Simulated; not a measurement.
# MnPd: how much relativity matters

What happens to MnPd at a fixed cell under these changes: no relativity; spin-orbit coupling on; point nuclei; inner shells corrected to Dirac's equation?

Program: an electronic-structure code. Level of theory: DFT, at the level named in each step. These are calculated values, not measurements.

### Step 1. The structure to begin with

It takes space group P4/mmm (No. 123, tetragonal). The conventional cell has a = 2.877 Å, b = 2.877 Å, c = 3.585 Å, α = 90.00°, β = 90.00°, γ = 90.00°. Around Mn (site symmetry 4/mmm) lie 8 Pd at 2.71 Å and 4 Mn at 2.88 Å. Pd (site symmetry 4/mmm) is surrounded by 8 Mn at 2.71 Å and 4 Pd at 2.88 Å.

Coordinates:

```cif
data_structure
_symmetry_space_group_name_H-M 'P 1'
_symmetry_Int_Tables_number 1
_cell_length_a 2.8770
_cell_length_b 2.8770
_cell_length_c 3.5850
_cell_angle_alpha 90.000
_cell_angle_beta 90.000
_cell_angle_gamma 90.000
_cell_volume 29.67
loop_
_atom_site_label
_atom_site_type_symbol
_atom_site_fract_x
_atom_site_fract_y
_atom_site_fract_z
_atom_site_occupancy
Mn1 Mn 0.00000 0.00000 0.00000 1
Pd1 Pd 0.50000 0.50000 0.50000 1
```

The geometry is a database entry used as it stands. It may stem from high pressure or temperature, or be incomplete, so it serves as a test cell.

Atoms are numbered in the order of the input: Mn1, Pd2.

### Step 2. No relativity, LAPW

input.yaml

```yaml
crystal:
  lattice:
    - [2.877, 0.0, 0.0]
    - [0.0, 2.877, 0.0]
    - [0.0, 0.0, 3.585]
  atoms:
    - { symbol: Mn, position: [0.0, 0.0, 0.0], spin: 4.0 }
    - { symbol: Pd, position: [0.5, 0.5, 0.5] }
magnetization:
  spin_polarized: true
kpoints:
  mp_grid: { grid: [11, 11, 9] }
  band_path:
    path:
      - [0.0, 0.0, 0.0]
      - [0.0, 0.5, 0.0]
      - [0.5, 0.5, 0.0]
      - [0.0, 0.0, 0.0]
      - [0.0, 0.0, 0.5]
      - [0.0, 0.5, 0.5]
      - [0.5, 0.5, 0.5]
      - [0.0, 0.0, 0.5]
      - [0.0, 0.5, 0.0]
    npoints: 5
scf:
  occupations: { method: fermi_dirac, width: 0.03 }
hamiltonian:
  xc: pbe
  pseudopotentials:
    kind: all_electron
    lapw: { basis_error: 0.001 }
    relativity: none
output:
  forces: true
  stress: true
  eigenvalues: true
```

The log of the run, shortened:

```text
LAPW: plane waves up to 8.290 Å⁻¹, error target 1.0e-3 eV per atom; Mn in spheres of 1.324 Å, 15 of its electrons in bands, Dirac shells []; Pd in spheres of 1.388 Å, 28 of its electrons in bands, Dirac shells []
[...]
Pseudopotentials: kind: all_electron
Pseudopotential: Mn, LAPW, valence charge 15, Schrödinger's equation, point nucleus
Pseudopotential: Pd, LAPW, valence charge 28, Schrödinger's equation, point nucleus
Functional definition: PBE
[...]
Crystal: 2 atoms, lattice volume = 29.674 Å³
Basis set: ecut = 261.83130147624786 eV, 285 PW (Γ), exchange–correlation at level 2
Bands: 29, of which v1, the nominal top of the filled ones, is band 22 counted from 1 (21 counted from 0)
Symmetry: 16 space group operations
Space group: P4/mmm (ITA 123), of the structure as read, at distance tolerance 3.1e-5 Å
Magnetic group: BNS 123.339 (UNI 999), of the structure as read, at distance tolerance 3.1e-5 Å
k-points: 105 of 1089
[...]
Starting moments: Σ|m| = 4 μB on 1 of 2 sites
[...]
SCF iter   1: F=—  HF=-165742.239440 eV  |F-HF|=—  |Δ(HF+E_count)|=         —  Δρ=8.04e-2 (↑5.16e-2 ↓8.04e-2)  dr2=9.44e0  dr2_m=1.16e-1  M=3.288 μB ∫|m|=3.367 μB  β_m=0.30  ethr=2.19e-2  ⟨swp⟩=2.0  Hψ=38908  notcnv=0
[...]
spin=Collinear: Kerker preconditioning applied to the charge; magnetization (m = ρ↑ − ρ↓) channel mixes plain (no charge-response kernel on spin).
[...]
the basis was enlarged: its passes take 605.2 KiB over the memory plan, 2 of 2 planned eigensolver slots
[...]
SCF iter  13: F=-165739.194497 eV  HF=-165739.194497 eV  |F-HF|=5.06e-9  |Δ(HF+E_count)|=   5.82e-9  Δρ=1.02e-6 (↑9.48e-7 ↓1.02e-6)  dr2=1.37e-9  dr2_m=1.90e-11  M=4.323 μB ∫|m|=4.426 μB  ethr=7.67e-11  ⟨swp⟩=2.3  Hψ=16807  notcnv=0
[...]
NSCF: frozen V_eff on 41 k-points
SCF converged after 13 iterations
Magnetization: 4.3226 μB (23.6613 up, 19.3387 down)
Absolute magnetization: 4.4259 μB (∫|ρ↑−ρ↓|)
Spin contamination: 0.0984 ħ² per cell (⟨S²⟩ above its minimum at these occupations)
Per-site moments (μB) at R_I (Å): [(3.9718318967562762, 1.3237300538906065), (0.30832922322579037, 1.387657142897161)]
Free energy (F): -165739.194497 eV
[...]
E sigma→0 (E₀):  -165739.192702 eV
Entropy (-TS):   -0.003592 eV (-1.796 meV/atom)
Fermi energy:    18.506338 eV
[...]
--- Forces (eV/Å), atoms counted from 1 ---
  atom   1  Mn    -0.00000000     0.00000000     0.00000000
  atom   2  Pd     0.00000000     0.00000000     0.00000000
[...]
--- Stress (GPa, compression-positive) ---
        9.876725       0.000000       0.000000
        0.000000       9.876725       0.000000
        0.000000       0.000000       6.023813
  P = ⅓ Tr σ = 8.5924 GPa (85.924 kbar)
--- Band table (eV; the first three rows and the last of 210) ---
[...]
```

Run time: 64 s. Hardware: 1 thread, shared host.

In short: pressure 8.59 GPa; no gap; spin moments Mn1 3.97, Pd2 0.31 μB.

### Step 3. Spin-orbit coupling on, LAPW

Changes to input.yaml since step 2:

```diff
@@ -9,3 +9,4 @@
 magnetization:
-  spin_polarized: true
+  noncollinear: true
+  spin_orbit: true
 kpoints:
@@ -28,6 +29,3 @@
   xc: pbe
-  pseudopotentials:
-    kind: all_electron
-    lapw: { basis_error: 0.001 }
-    relativity: none
+  pseudopotentials: { kind: all_electron, lapw: { basis_error: 0.001 } }
 output:
```

The log of the run:

```text
LAPW: plane waves up to 8.294 Å⁻¹, error target 1.0e-3 eV per atom; Dirac's equation on spinors; Mn in spheres of 1.323 Å, 15 of its electrons in bands; Pd in spheres of 1.388 Å, 28 of its electrons in bands
Engine: dft
[... 1 set-up line as earlier in the session ...]
Pseudopotential: Mn, LAPW, valence charge 15, Dirac's equation, gaussian nucleus
Pseudopotential: Pd, LAPW, valence charge 28, Dirac's equation, gaussian nucleus
[... 1 set-up line as earlier in the session ...]
  parameter kappa = 0.804
  parameter beta = 0.06672455060314922
  exchange = pbe_x(kappa = kappa, mu = beta*pi^2/3)
  correlation = pbe_c(beta = beta)
Crystal: 2 atoms, lattice volume = 29.674 Å³
Basis set: ecut = 262.0720117363454 eV, 285 PW (Γ), exchange–correlation at level 2
Bands: 52, of which v1, the nominal top of the filled ones, is band 43 counted from 1 (42 counted from 0)
Symmetry: 8 space group operations + 8 with time reversal
Magnetic group: BNS 123.345 (UNI 1005), of the structure as read, at distance tolerance 3.1e-5 Å
k-points: 105 of 1089 (time reversal used)
Non-local potential: Mn, projectors of the file, none
Non-local potential: Pd, projectors of the file, none
Initial density: superposition of atomic densities (chi_scale 0.1, normalization cell)
Starting moments: Σ|m| = 4 μB on 1 of 2 sites
Initial wavefunctions: plane waves of lowest kinetic energy (no species holds an atomic orbital)
Functional: x = pbe(κ = 0.804, μ = 0.2195149727645171), c = pbe(β = 0.06672455060314922)
iter 1 solved again at ethr=8.30e-2 eV; its pass at ethr=1.00e-1 eV (dr2=3.57e1 eV) is discarded
SCF iter   1: F=—  HF=-168870.802231 eV  |F-HF|=—  |Δ(HF+E_count)|=         —  Δρ=2.44e-1  dr2=3.57e1  dr2_m=9.61e-1  ethr=8.30e-2  |M|=1.80e0 ∫|m|=1.96e0 μB  β_m=0.30  ⟨swp⟩=2.0  Hψ=33577  notcnv=0
preconditioner: auto → Kerker (q_TF=auto, 2.902 Å⁻¹)  [metal: Δε(μ)=0.006 eV  Ē_g=5.982 eV  σ=0.030 eV  W_gap=0.05  n_scr=14 (ndim 8)  ℏωp=28.1 eV  f_vac=0.000  D(μ)=2.98/eV (n_scr^D=36)]
spin=Noncollinear: Kerker preconditioning applied to the charge; magnetization (m_x, m_y, m_z) channels mix plain (no charge-response kernel on spin).
SCF iter   2: F=—  HF=-168881.438436 eV  |F-HF|=—  |Δ(HF+E_count)|=    1.06e1  Δρ=1.93e-1  dr2=1.96e1  dr2_m=6.05e-1  ethr=8.30e-2  |M|=1.67e0 ∫|m|=1.74e0 μB  β_m=0.30  ⟨swp⟩=2.0  Hψ=15860  notcnv=0
iter 3 solved again at ethr=2.36e-3 eV; its pass at ethr=4.56e-2 eV (dr2=1.02e0 eV) is discarded
SCF iter   3: F=—  HF=-168864.804683 eV  |F-HF|=—  |Δ(HF+E_count)|=    1.66e1  Δρ=5.02e-2  dr2=1.01e0  dr2_m=1.71e-1  ethr=2.36e-3  |M|=3.87e0 ∫|m|=3.89e0 μB  β_m=1.00  ⟨swp⟩=2.0  Hψ=26670  notcnv=0
SCF iter   4: F=—  HF=-168864.316773 eV  |F-HF|=—  |Δ(HF+E_count)|=         —  Δρ=1.95e-2  dr2=3.51e-2  dr2_m=2.58e-2  ethr=2.36e-3  |M|=4.22e0 ∫|m|=4.28e0 μB  β_m=1.00  ⟨swp⟩=2.1  Hψ=15863  notcnv=0
the basis was enlarged: its passes take 5.0 MiB over the memory plan, 1 of 1 planned eigensolver slots
SCF iter   5: F=—  HF=-168864.355757 eV  |F-HF|=—  |Δ(HF+E_count)|=   3.90e-2  Δρ=9.22e-3  dr2=4.00e-2  dr2_m=1.40e-3  ethr=8.16e-5  |M|=4.29e0 ∫|m|=4.38e0 μB  β_m=0.30  ⟨swp⟩=2.1  Hψ=16867  notcnv=0
Mixer restart at iter 5: flushing history
spin-set hold released at iteration 5 (site moments contracting): the magnetisation degrees of freedom join the quasi-Newton model from the next iteration; the mixer history was flushed
SCF iter   6: F=—  HF=-168864.352207 eV  |F-HF|=—  |Δ(HF+E_count)|=   3.55e-3  Δρ=5.24e-3  dr2=6.27e-3  dr2_m=1.33e-3  ethr=8.16e-5  |M|=4.32e0 ∫|m|=4.41e0 μB  β_m=0.42  ⟨swp⟩=2.0  Hψ=16428  notcnv=0
SCF iter   7: F=—  HF=-168864.356243 eV  |F-HF|=—  |Δ(HF+E_count)|=   4.04e-3  Δρ=5.90e-3  dr2=1.89e-2  dr2_m=5.28e-4  ethr=1.46e-5  |M|=4.31e0 ∫|m|=4.41e0 μB  β_m=0.32  ⟨swp⟩=2.0  Hψ=16229  notcnv=0
SCF iter   8: F=—  HF=-168864.356053 eV  |F-HF|=—  |Δ(HF+E_count)|=   1.90e-4  Δρ=2.67e-3  dr2=2.63e-3  dr2_m=1.01e-4  ethr=1.46e-5  |M|=4.33e0 ∫|m|=4.43e0 μB  β_m=0.40  ⟨swp⟩=2.0  Hψ=16467  notcnv=0
SCF iter   9: F=—  HF=-168864.355909 eV  |F-HF|=—  |Δ(HF+E_count)|=   1.44e-4  Δρ=1.26e-3  dr2=8.50e-4  dr2_m=1.94e-6  ethr=6.11e-6  |M|=4.34e0 ∫|m|=4.45e0 μB  β_m=0.62  ⟨swp⟩=2.0  Hψ=15994  notcnv=0
SCF iter  10: F=—  HF=-168864.355902 eV  |F-HF|=—  |Δ(HF+E_count)|=   6.82e-6  Δρ=5.09e-4  dr2=1.50e-4  dr2_m=1.15e-7  ethr=1.98e-6  |M|=4.35e0 ∫|m|=4.45e0 μB  β_m=0.81  ⟨swp⟩=2.0  Hψ=15997  notcnv=0
SCF iter  11: F=—  HF=-168864.355893 eV  |F-HF|=—  |Δ(HF+E_count)|=   8.76e-6  Δρ=1.18e-4  dr2=5.16e-6  dr2_m=9.98e-8  ethr=3.48e-7  |M|=4.35e0 ∫|m|=4.45e0 μB  β_m=0.91  ⟨swp⟩=2.0  Hψ=15999  notcnv=0
SCF iter  12: F=—  HF=-168864.355891 eV  |F-HF|=—  |Δ(HF+E_count)|=   1.55e-6  Δρ=3.16e-5  dr2=3.28e-7  dr2_m=1.88e-8  ethr=1.20e-8  |M|=4.35e0 ∫|m|=4.45e0 μB  β_m=0.95  ⟨swp⟩=2.0  Hψ=15998  notcnv=0
SCF iter  13: F=—  HF=-168864.355891 eV  |F-HF|=—  |Δ(HF+E_count)|=   4.00e-7  Δρ=1.34e-5  dr2=9.97e-8  dr2_m=8.08e-11  ethr=7.63e-10  |M|=4.35e0 ∫|m|=4.45e0 μB  β_m=0.97  ⟨swp⟩=2.4  Hψ=16045  notcnv=0
iter 14 did not close the SCF: its close was put off for a basis of augmented plane waves that was refined there (scf_convergence_deferred on its scf_iter line)
SCF iter  14: F=-168864.355891 eV  HF=-168864.355891 eV  |F-HF|=7.92e-8  |Δ(HF+E_count)|=   1.73e-8  Δρ=6.74e-6  dr2=2.86e-8  dr2_m=1.85e-10  ethr=2.32e-10  |M|=4.35e0 ∫|m|=4.45e0 μB  β_m=0.89  ⟨swp⟩=2.0  Hψ=15998  notcnv=0
SCF iter  15: F=—  HF=-168864.355951 eV  |F-HF|=—  |Δ(HF+E_count)|=         —  Δρ=1.23e-6  dr2=5.29e-10  dr2_m=7.90e-11  ethr=6.65e-11  |M|=4.35e0 ∫|m|=4.45e0 μB  β_m=0.89  ⟨swp⟩=2.0  Hψ=15998  notcnv=0
the basis was enlarged: its passes take 7.7 MiB over the memory plan, 1 of 1 planned eigensolver slots
SCF iter  16: F=—  HF=-168864.355952 eV  |F-HF|=—  |Δ(HF+E_count)|=   1.06e-6  Δρ=4.01e-6  dr2=1.20e-10  dr2_m=1.10e-9  ethr=1.09e-11 (applied; sched 1.23e-12)  |M|=4.35e0 ∫|m|=4.45e0 μB  β_m=0.94  ⟨swp⟩=2.7  Hψ=16080  notcnv=0
SCF iter  17: F=—  HF=-168864.355952 eV  |F-HF|=—  |Δ(HF+E_count)|=   7.24e-8  Δρ=8.84e-6  dr2=5.01e-8  dr2_m=6.88e-10  ethr=1.09e-11 (applied; sched 1.00e-12)  |M|=4.35e0 ∫|m|=4.45e0 μB  β_m=0.92  ⟨swp⟩=2.7  Hψ=16108  notcnv=0
SCF iter  18: F=-168864.355952 eV  HF=-168864.355952 eV  |F-HF|=2.38e-8  |Δ(HF+E_count)|=   1.55e-8  Δρ=3.29e-6  dr2=5.11e-9  dr2_m=2.11e-11  ethr=1.10e-11 (applied; sched 1.00e-12)  |M|=4.35e0 ∫|m|=4.45e0 μB  ⟨swp⟩=2.9  Hψ=16226  notcnv=0
SCF 1 converged in 18 iterations: F = -168864.355952 eV  dr2 = 5.11e-9
NSCF: frozen V_eff on 41 k-points
WARN: this state was not checked for a lower one beside it: the run's test of it (scf.lower_state_search) could not run behind this SCF: none is made under non-collinear spin (noncollinear)
SCF converged after 18 iterations
Magnetization: |M| = 4.3472 μB,  M = (+0.0000, +0.0000, +4.3472) μB
Absolute magnetization: 4.4494 μB (∫|m|)
  site 0: m = (+0.0000, +0.0000, +3.9634) μB, |m| = 3.9634 μB  (R = 1.32 Å)
  site 1: m = (+0.0000, +0.0000, +0.3404) μB, |m| = 0.3404 μB  (R = 1.39 Å)
Free energy (F): -168864.355952 eV
Harris-Foulkes:  -168864.355952 eV  (|F-HF|=2.38e-8)
Internal energy: -168864.351847 eV  (E = F + TS)
E sigma→0 (E₀):  -168864.353899 eV
Entropy (-TS):   -0.004105 eV (-2.053 meV/atom)
Fermi energy:    18.431590 eV
--- Per-component energies (eV) ---
  E_band       = -3424.024569
  E_kinetic    = 175375.344236
  E_xc         = -5349.698465
  E_electrostatic = -338889.997617  (all electrons and nuclei)
  E_smearing   = -0.004105  (= −TS)
  E_closure    = 0.000000  (closes the sum)
  E_atoms      = -168850.903863  (free atoms, spherical and without spin; not in F)
  Σ components = -168864.355952   (vs F -168864.355952, Δ=0.00e0)
  Basis errors (estimates in eV, not in F): energy 2.5e-4 per atom: plane waves 2.1e-4 (1.1e-4 summed), levels above the bands 1.9e-102, relativity 7.6e-8, radial functions 4.1e-5, core shells 4.3e-8; eigenvalues (radial functions only) 1.6e-6; not estimated: angular momenta, meshes, grids; target (lapw.basis_error) 1.0e-3; muffin-tin radii Mn 1.323 Å, Pd 1.388 Å
--- Forces (eV/Å), atoms counted from 1 ---
  atom   1  Mn     0.00000000     0.00000000     0.00000000
  atom   2  Pd    -0.00000000    -0.00000000     0.00000000
  max |Σ_I F_I| component: 6.10e-20 eV/Å
--- Stress (GPa, compression-positive) ---
        4.243100       0.000000       0.000000
        0.000000       4.243100       0.000000
        0.000000       0.000000       0.071980
  P = ⅓ Tr σ = 2.8527 GPa (28.527 kbar)
--- Band table (eV; the first three rows and the last of 105) ---
  k-point 0: bands = ["-309.7433", "-309.7414", "-309.7363", "-309.6994", "-304.2148", "-304.2142", "-304.2114", "-304.1836", "-304.1725", "-304.1413", "-66.3577", "-66.0332", "-62.7307", "-58.4973", "-35.0423", "-34.9400", "-31.9485", "-31.5629", "-31.0432", "-30.6112", "-30.5668", "-30.4810", "-30.3048", "-27.6161", "-27.2232", "-26.8703", "10.4385", "10.9007", "12.9494", "13.1490", "13.7121", "13.8443", "15.0832", "15.1978", "15.7994", "15.9102", "16.1026", "16.2274", "16.8523", "16.9265", "17.5511", "17.7586", "17.8980", "18.9966", "19.8861", "20.8140", "20.8345", "20.8914", "22.1751", "22.6837", "28.5481", "28.8324"]
  k-point 1: bands = ["-309.7433", "-309.7414", "-309.7363", "-309.6994", "-304.2148", "-304.2142", "-304.2114", "-304.1836", "-304.1725", "-304.1413", "-66.3576", "-66.0332", "-62.7307", "-58.4973", "-35.0423", "-34.9400", "-31.9486", "-31.5624", "-31.0411", "-30.6133", "-30.5690", "-30.4813", "-30.3045", "-27.6164", "-27.2251", "-26.8707", "10.6065", "11.0682", "13.0164", "13.2113", "13.7693", "13.8835", "15.1287", "15.2450", "15.7392", "15.9189", "16.0986", "16.2564", "16.8662", "16.8800", "17.5054", "17.6243", "17.7637", "18.9183", "19.7613", "20.6817", "20.7623", "20.8110", "21.3565", "22.0483", "28.8635", "29.1539"]
  k-point 2: bands = ["-309.7433", "-309.7414", "-309.7363", "-309.6994", "-304.2148", "-304.2142", "-304.2114", "-304.1836", "-304.1725", "-304.1413", "-66.3574", "-66.0330", "-62.7308", "-58.4973", "-35.0424", "-34.9400", "-31.9490", "-31.5611", "-31.0356", "-30.6187", "-30.5746", "-30.4820", "-30.3036", "-27.6172", "-27.2301", "-26.8715", "11.0941", "11.5512", "13.1870", "13.3898", "13.9174", "13.9875", "15.2643", "15.3866", "15.5326", "15.9411", "16.1206", "16.3482", "16.7513", "16.8997", "17.2745", "17.3757", "17.4166", "18.7163", "19.1984", "19.6875", "20.3899", "20.4564", "20.7508", "20.9760", "29.7632", "30.0582"]
  k-point 104: bands = ["-309.7433", "-309.7414", "-309.7363", "-309.6994", "-304.2148", "-304.2142", "-304.2114", "-304.1836", "-304.1725", "-304.1413", "-66.3377", "-66.0131", "-62.7164", "-58.4809", "-35.1033", "-34.9936", "-32.0203", "-31.5457", "-31.1021", "-30.7599", "-30.6157", "-30.5039", "-30.4359", "-27.7000", "-27.2220", "-26.9622", "13.6251", "13.8362", "14.0144", "14.1684", "14.3357", "14.4933", "14.6706", "15.2603", "15.2887", "16.5175", "16.5853", "16.6784", "17.2251", "17.4465", "17.4776", "17.5220", "17.8417", "18.3721", "20.6462", "21.3364", "23.8126", "24.8000", "25.0346", "25.1674", "25.9182", "26.1164"]
```

Run time: 6.3 min. Hardware: 1 thread, shared host.

Result: pressure 2.85 GPa; no gap.

At the corners of the path (eV, zero at the Fermi level):

```csv
point,band 40,band 41,band 42,band 43,band 44,band 45,band 46
Γ,-1.51,-0.88,-0.67,-0.53,0.56,1.45,2.38
X,-2.08,-1.88,-1.81,0.03,0.16,0.25,0.74
M,-0.46,-0.32,0.91,1.05,1.20,1.54,1.73
Γ,-1.51,-0.88,-0.67,-0.53,0.56,1.45,2.38
Z,-1.82,-1.78,-1.61,-1.59,-1.57,-1.42,-0.14
R,-0.65,-0.65,-0.49,-0.11,0.07,0.23,0.39
A,-1.18,-0.90,-0.59,-0.50,-0.49,2.22,2.98
Z,-1.82,-1.78,-1.61,-1.59,-1.57,-1.42,-0.14
X,-2.08,-1.88,-1.81,0.03,0.16,0.25,0.74
```

[end of part 1 of 2]
